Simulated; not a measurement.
**ZrB2 (P6/mmm): the volume at zero pressure**

Where does the pressure of ZrB2 (P6/mmm) vanish?

Method: DFT r²SCAN, scalar-relativistic, plane waves, PAW.

**Experimental background.**

“Chemical Bonding in Epitaxial ZrB2 Studied by X-ray Spectroscopy”, 2018, arxiv:1801.08663 reports, for a ceramic of ZrB2: lattice constant a 3.167 Å.

The results are compared with them further down.

**1. Starting point**

It takes space group P6/mmm (No. 191, hexagonal). Conventional cell: a = 3.170 Å, b = 3.170 Å, c = 3.533 Å, α = 90.00°, β = 90.00°, γ = 120.00°. Zr (site symmetry 6/mmm) is surrounded by 12 B at 2.54 Å. B (site symmetry -6m2) has 3 B at 1.83 Å and 6 Zr at 2.54 Å as nearest neighbours.

Structure file:

```
CELL_PARAMETERS angstrom
3.17000 0.00000 0.00000
-1.58500 2.74530 0.00000
0.00000 0.00000 3.53300
ATOMIC_POSITIONS crystal
Zr 0.00000 0.00000 0.00000
B 0.33333 0.66667 0.50000
B 0.66667 0.33333 0.50000
```

**2. First run, at the start cell**

input.yaml

```yaml
crystal:
  lattice:
    - [3.17, 0.0, 0.0]
    - [-1.585, 2.74530053, 0.0]
    - [0.0, 0.0, 3.533]
  atoms:
    - { symbol: Zr, position: [0.0, 0.0, 0.0] }
    - { symbol: B, position: [0.3333333333, 0.6666666667, 0.5] }
    - { symbol: B, position: [0.6666666667, 0.3333333333, 0.5] }
basis:
  ecutwfc: 420
  ecutrho_ratio: 4
kpoints:
  mp_grid: { grid: [8, 8, 6] }
hamiltonian:
  xc: pbe
scf:
  occupations: { method: gaussian, width: 0.05 }
output:
  forces: true
  stress: true
  eigenvalues: true
relax:
  f_tol: 0.03
  max_steps: 60
  cell: { stress_tol: 0.3 }
```

The run is started by

```bash
$ dft run input.yaml --threads 1 --pin off --max-ram 2560MiB --backend cpu --events-out ev --progress --plain --runs-dir out
```

What it wrote, cut to the lines that bear on the results:

```text
Warning: RAYON_NUM_THREADS=1 ignored (pool sized by the plan → 1); use --threads N
[...]
Pseudopotentials: kind: paw
Pseudopotential: Zr, paw, valence charge 12, recommended cutoff 420 eV (normal), Zr.paw
Pseudopotential: B, paw, valence charge 3, recommended cutoff 420 eV (normal), B.paw
Functional definition: PBE
[...]
Crystal: 3 atoms, lattice volume = 30.746 Å³
Basis set: ecut = 420 eV, 575 PW (Γ), exchange–correlation on 48×48×48 points (8 copies of the dense FFT grid, shifted against one another)
Bands: 13, of which v1, the nominal top of the filled ones, is band 9 counted from 1 (8 counted from 0)
Symmetry: 24 space group operations
Space group: P6/mmm (ITA 191), of the structure as read, at distance tolerance 3.1e-5 Å
k-points: 40 of 384
[...]
SCF iter   1: F=—  HF=-4498.719828 eV  |F-HF|=—  |Δ(HF+E_count)|=         —  Δρ=1.46e-3  dr2=6.02e-4  ethr=1.77e-3  ⟨swp⟩=5.0  Hψ=2581  notcnv=0
[...]
relax step   1: F+E_penalty+E_count = -4498.71978597 eV  Δ(F+E_penalty+E_count) = +0.000e0 eV  max|allowed force component| = 2.467e-17 eV/Å  Δτ_max = 0.0000 Å  P = +0.766 GPa  Ω = 30.746 Å³  (6 SCF iters, dr2 threshold 1.00e-7 eV, accepted)
[...]
relax step   3: F+E_penalty+E_count = -4498.71997693 eV  Δ(F+E_penalty+E_count) = -3.298e-4 eV  max|allowed force component| = 1.049e-16 eV/Å  Δτ_max = 0.0000 Å  P = -0.040 GPa  Ω = 30.852 Å³  energy of the carried Pulay correction = -1.318e-4 eV  (4 SCF iters, dr2 threshold 3.00e-7 eV, accepted)
[...]
SCF converged after 4 iterations
Free energy (F): -4498.720100 eV
[...]
E sigma→0 (E₀):  -4498.719748 eV
Entropy (-TS):   -0.000705 eV (-0.235 meV/atom)
Fermi energy:    15.913356 eV
[...]
--- Forces (eV/Å), atoms counted from 1 ---
  atom   1  Zr    -0.00000000     0.00000000     0.00000000
  atom   2  B      0.00000000    -0.00000000     0.00000000
  atom   3  B      0.00000000     0.00000000     0.00000000
[...]
--- Stress (GPa, compression-positive) ---
       -0.055923       0.000000       0.000000
        0.000000      -0.055923       0.000000
        0.000000       0.000000       0.005033
  P = ⅓ Tr σ = -0.0356 GPa (-0.356 kbar)
--- Band table (eV; the first three rows and the last of 40) ---
  k-point 0: bands = ["-32.8991", "-11.0898", "-10.5340", "-10.5340", "3.0193", "13.1274", "13.1274", "13.1576", "13.3746", "19.1209", "19.1209", "19.8805", "19.8805"]
[...]
--- Relaxed structure (3 steps of the walk, 3 accepted, 1 SCFs on fresh bases) ---
  F+E_penalty+E_count = -4498.72010006 eV   max|allowed force component| = 9.252e-17 eV/Å   (the final SCF, on the basis selected at the relaxed cell)
  cell:  # Å, volume = 30.8522 Å³
    - [3.171642469418737, 0.0, 0.0]
    - [-1.5858212347093685, 2.7467229502382358, 0.0]
    - [0.0, 0.0, 3.541497783784314]
  atoms:
    - { symbol: Zr, position: [3.310002005742046e-36, -9.743569679562373e-37, 0.0] }
    - { symbol: B, position: [0.33333333333333337, 0.6666666666666667, 0.5] }
    - { symbol: B, position: [0.6666666666666667, 0.33333333333333337, 0.5] }
```

It took 6 s on 1 thread of Intel Xeon at 2.60GHz (Ice Lake), shared host; peak memory 0.38 GiB.

How the relaxation went:

```tsv
step	energy from step 1 (meV/atom)	largest force component (eV/Å)	pressure (GPa)	volume (Å³/atom)
1	0.0	0.000	0.77	10.249
2	0.0	0.000	-0.50	10.306
3	-0.1	0.000	-0.04	10.284
4	-0.1	0.000	-0.04	10.284
```

Step 1 is the start. Step 4 repeats the geometry before it on a plane-wave basis chosen anew for the final cell, which leaves the energy as it was.

This gives: volume 10.284 Å³/atom, pressure -0.04 GPa, metallic.

**3. Another level, run 2**

input.yaml

```yaml
crystal:
  lattice:
    - [3.1716424694, 0.0, 0.0]
    - [-1.5858212347, 2.7467229502, 0.0]
    - [0.0, 0.0, 3.5414977838]
  atoms:
    - { symbol: Zr, position: [0.0, 0.0, 0.0] }
    - { symbol: B, position: [0.3333333333, 0.6666666667, 0.5] }
    - { symbol: B, position: [0.6666666667, 0.3333333333, 0.5] }
basis:
  ecutwfc: 500
  ecutrho_ratio: 4
kpoints:
  mp_grid: { grid: [14, 14, 12] }
hamiltonian:
  xc: r2scan
scf:
  occupations: { method: gaussian, width: 0.05 }
output:
  forces: true
  stress: true
  eigenvalues: true
relax:
  f_tol: 0.02
  max_steps: 40
  cell: { stress_tol: 0.2, fix: [volume] }
```

The run is started by

```bash
$ dft run input.yaml --threads 1 --pin off --max-ram 2560MiB --backend cpu --events-out ev --progress --plain --runs-dir out
```

What it wrote, cut to the lines that bear on the results:

```text
Warning: RAYON_NUM_THREADS=1 ignored (pool sized by the plan → 1); use --threads N
[...]
Pseudopotentials: kind: paw
Pseudopotential: Zr, paw, valence charge 12, recommended cutoff 500 eV (meta_gga), Zr.paw
Pseudopotential: B, paw, valence charge 3, recommended cutoff 500 eV (meta_gga), B.paw
Functional definition: r2SCAN
[...]
Crystal: 3 atoms, lattice volume = 30.852 Å³
Basis set: ecut = 500 eV, 787 PW (Γ), exchange–correlation on 96×96×108 points (64 copies of the dense FFT grid, shifted against one another)
Bands: 13, of which v1, the nominal top of the filled ones, is band 9 counted from 1 (8 counted from 0)
Symmetry: 24 space group operations
Space group: P6/mmm (ITA 191), of the structure as read, at distance tolerance 3.1e-5 Å
k-points: 168 of 2352
[...]
        0.012601       0.000000       0.000000
        0.000000       0.012601       0.000000
        0.000000       0.000000       0.012114
  P = ⅓ Tr σ = 0.0124 GPa (0.124 kbar)
--- Band table (eV; the first three rows and the last of 168) ---
  k-point 0: bands = ["-34.5716", "-12.0670", "-11.4849", "-11.4849", "2.2251", "13.1193", "13.1193", "13.1746", "13.2022", "19.4473", "19.4473", "20.2215", "20.2215"]
[...]
--- Relaxed structure (3 steps of the walk, 3 accepted, 1 SCFs on fresh bases) ---
  F+E_penalty+E_count = -4511.33295689 eV   max|allowed force component| = 2.467e-17 eV/Å   (the final SCF, on the basis selected at the relaxed cell)
  cell:  # Å, volume = 30.8522 Å³
    - [3.1673563202941346, 0.0, 0.0]
    - [-1.5836781601470673, 2.743011036211922, 6.877719363645126e-20]
    - [0.0, 8.867813873283585e-20, 3.55108916320273]
  atoms:
    - { symbol: Zr, position: [-4.853404555990468e-35, -1.9477047733061977e-35, -1.448908652612274e-70] }
    - { symbol: B, position: [0.3333333333333333, 0.6666666666666666, 0.5] }
    - { symbol: B, position: [0.6666666666666666, 0.3333333333333333, 0.5] }
```

It took 31 s on 1 thread of Intel Xeon at 2.60GHz (Ice Lake), shared host; peak memory 0.52 GiB.

How the relaxation went:

```tsv
step	energy from step 1 (meV/atom)	largest force component (eV/Å)	pressure (GPa)	volume (Å³/atom)
1	0.0	0.000	-0.05	10.284
2	-0.1	0.000	0.04	10.284
3	-0.1	0.000	0.01	10.284
4	-0.1	0.000	0.01	10.284
```

Step 1 is the start. Step 4 repeats the geometry before it on a plane-wave basis chosen anew for the final cell, which leaves the energy as it was. The run keeps the 24 symmetry operations that it found, so it can't reach a distortion that breaks them.

This gives: volume 10.284 Å³/atom, pressure 0.01 GPa, no gap.

**4. Volume adjusted, run 3**

Edit input.yaml of step 3 so:

```diff
@@ -2,5 +2,5 @@
   lattice:
-    - [3.1716424694, 0.0, 0.0]
-    - [-1.5858212347, 2.7467229502, 0.0]
-    - [0.0, 0.0, 3.5414977838]
+    - [3.1715738437, 0.0, 0.0]
+    - [-1.5857869218, 2.7466635186, 0.0]
+    - [0.0, 0.0, 3.5558176497]
   atoms:
@@ -23,4 +23,4 @@
 relax:
-  f_tol: 0.02
+  f_tol: 0.01
   max_steps: 40
-  cell: { stress_tol: 0.2, fix: [volume] }
+  cell: { stress_tol: 0.1, fix: [volume] }
```

The run is started by

```bash
$ dft run input.yaml --threads 1 --pin off --max-ram 2560MiB --backend cpu --events-out ev --progress --plain --runs-dir out
```

What it wrote, cut to the lines that bear on the results:

```text
Warning: RAYON_NUM_THREADS=1 ignored (pool sized by the plan → 1); use --threads N
[...]
Pseudopotentials: kind: paw
Pseudopotential: Zr, paw, valence charge 12, recommended cutoff 500 eV (meta_gga), Zr.paw
Pseudopotential: B, paw, valence charge 3, recommended cutoff 500 eV (meta_gga), B.paw
Functional definition: r2SCAN
[...]
Crystal: 3 atoms, lattice volume = 30.976 Å³
Basis set: ecut = 500 eV, 787 PW (Γ), exchange–correlation on 96×96×108 points (64 copies of the dense FFT grid, shifted against one another)
Bands: 13, of which v1, the nominal top of the filled ones, is band 9 counted from 1 (8 counted from 0)
Symmetry: 24 space group operations
Space group: P6/mmm (ITA 191), of the structure as read, at distance tolerance 3.1e-5 Å
k-points: 168 of 2352
[...]
--- Stress (GPa, compression-positive) ---
       -0.981432      -0.000000       0.000000
       -0.000000      -0.981432      -0.000000
        0.000000      -0.000000      -0.889113
  P = ⅓ Tr σ = -0.9507 GPa (-9.507 kbar)
--- Band table (eV; the first three rows and the last of 168) ---
  k-point 0: bands = ["-34.6504", "-12.1432", "-11.5673", "-11.5673", "2.1797", "13.0624", "13.0624", "13.1183", "13.1356", "19.3637", "19.3637", "20.1358", "20.1358"]
[...]
--- Relaxed structure (1 steps of the walk, 1 accepted, 1 SCFs on fresh bases) ---
  F+E_penalty+E_count = -4511.33259636 eV   max|allowed force component| = 1.357e-16 eV/Å   (the final SCF, on the basis selected at the relaxed cell)
  cell:  # Å, volume = 30.9756 Å³
    - [3.171573843687035, -2.8867394661442108e-11, 0.0]
    - [-1.5857869218185172, 2.7466635186256623, 0.0]
    - [0.0, 0.0, 3.5558176497]
  atoms:
    - { symbol: Zr, position: [0.0, 0.0, 0.0] }
    - { symbol: B, position: [0.3333333333333333, 0.6666666666666667, 0.5000000000000001] }
    - { symbol: B, position: [0.6666666666666666, 0.33333333333333337, 0.5000000000000001] }
```

It took 15 s on 1 thread of Intel Xeon at 2.60GHz (Ice Lake), shared host; peak memory 0.52 GiB.

Relaxation path:

```tsv
step	energy from step 1 (meV/atom)	largest force component (eV/Å)	pressure (GPa)	volume (Å³/atom)
1	0.0	0.000	-0.95	10.325
2	0.0	0.000	-0.95	10.325
```

Step 1 is the start. Step 2 repeats the geometry before it on a plane-wave basis chosen anew for the final cell, which leaves the energy as it was.

This gives: volume 10.325 Å³/atom, pressure -0.95 GPa, a metal on this mesh.

**5. Volume adjusted, run 4**

Edit input.yaml of step 4 so:

```diff
@@ -2,5 +2,5 @@
   lattice:
-    - [3.1715738437, 0.0, 0.0]
-    - [-1.5857869218, 2.7466635186, 0.0]
-    - [0.0, 0.0, 3.5558176497]
+    - [3.1674102762, 0.0, 0.0]
+    - [-1.5837051381, 2.7430577634, 0.0]
+    - [0.0, 0.0, 3.551149656]
   atoms:
```

The run is started by

```bash
$ dft run input.yaml --threads 1 --pin off --max-ram 2560MiB --backend cpu --events-out ev --progress --plain --runs-dir out
```

What it wrote, cut to the lines that bear on the results:

```text
Warning: RAYON_NUM_THREADS=1 ignored (pool sized by the plan → 1); use --threads N
[...]
Pseudopotentials: kind: paw
Pseudopotential: Zr, paw, valence charge 12, recommended cutoff 500 eV (meta_gga), Zr.paw
Pseudopotential: B, paw, valence charge 3, recommended cutoff 500 eV (meta_gga), B.paw
Functional definition: r2SCAN
[...]
Crystal: 3 atoms, lattice volume = 30.854 Å³
Basis set: ecut = 500 eV, 787 PW (Γ), exchange–correlation on 96×96×108 points (64 copies of the dense FFT grid, shifted against one another)
Bands: 13, of which v1, the nominal top of the filled ones, is band 9 counted from 1 (8 counted from 0)
Symmetry: 24 space group operations
Space group: P6/mmm (ITA 191), of the structure as read, at distance tolerance 3.1e-5 Å
k-points: 168 of 2352
[...]
--- Stress (GPa, compression-positive) ---
       -0.000148       0.000000      -0.000000
        0.000000      -0.000148      -0.000000
       -0.000000      -0.000000       0.000422
  P = ⅓ Tr σ = 0.0000 GPa (0.000 kbar)
--- Band table (eV; the first three rows and the last of 168) ---
  k-point 0: bands = ["-34.5726", "-12.0680", "-11.4859", "-11.4859", "2.2245", "13.1186", "13.1186", "13.1739", "13.2013", "19.4462", "19.4462", "20.2204", "20.2204"]
[...]
--- Relaxed structure (1 steps of the walk, 1 accepted, 1 SCFs on fresh bases) ---
  F+E_penalty+E_count = -4511.33295675 eV   max|allowed force component| = 1.419e-16 eV/Å   (the final SCF, on the basis selected at the relaxed cell)
  cell:  # Å, volume = 30.8538 Å³
    - [3.1674102762016827, 0.0, 0.0]
    - [-1.5837051381008413, 2.7430577633985425, 0.0]
    - [0.0, 0.0, 3.551149656]
  atoms:
    - { symbol: Zr, position: [0.0, 0.0, 0.0] }
    - { symbol: B, position: [0.33333333333333337, 0.6666666666666667, 0.5000000000000001] }
    - { symbol: B, position: [0.6666666666666665, 0.33333333333333337, 0.5000000000000001] }
```

It took 16 s on 1 thread of Intel Xeon at 2.60GHz (Ice Lake), shared host; peak memory 0.52 GiB.

Step by step:

```tsv
step	energy from step 1 (meV/atom)	largest force component (eV/Å)	pressure (GPa)	volume (Å³/atom)
1	0.0	0.000	0.00	10.285
2	0.0	0.000	0.00	10.285
```

Step 1 is the start. Step 2 repeats the geometry before it on a plane-wave basis chosen anew for the final cell, which leaves the energy as it was. The run keeps the 24 symmetry operations that it found, so it can't reach a distortion that breaks them.

This gives: volume 10.285 Å³/atom, pressure 0.00 GPa, metallic.

**6. The runs together**

```tsv
run	functional	volume (Å³/atom)	pressure (GPa)	energy from the first of its functional (meV/atom)	k mesh
1	PBE	10.284	-0.04	0.0	8×8×6
2	r2SCAN	10.284	0.01	0.0	14×14×12
3	r2SCAN	10.325	-0.95	0.1	14×14×12
4	r2SCAN	10.285	0.00	0.0	14×14×12
```

The functional changes along the chain: a cheaper one finds the volume first.

**7. Outcome**

| quantity | value |
| --- | --- |
| volume | 10.285 Å³/atom |
| pressure | 0.00 GPa |
| conventional cell | a = 3.167 Å, b = 3.167 Å, c = 3.551 Å, α = 90.00°, β = 90.00°, γ = 120.00° |
| gap on the mesh | none (metal) |

**Reading.** The volume went from 10.25 to 10.28 Å³/atom (+0.3 %), where 0.00 GPa is left. Against the measured lattice constant a of ZrB2, 3.167 Å (ceramic; “Chemical Bonding in Epitaxial ZrB2 Studied by X-ray Spectroscopy”, 2018, arxiv:1801.08663), the calculated 3.167 Å is off by 0.0 %. The calculation has no thermal expansion or zero-point motion.
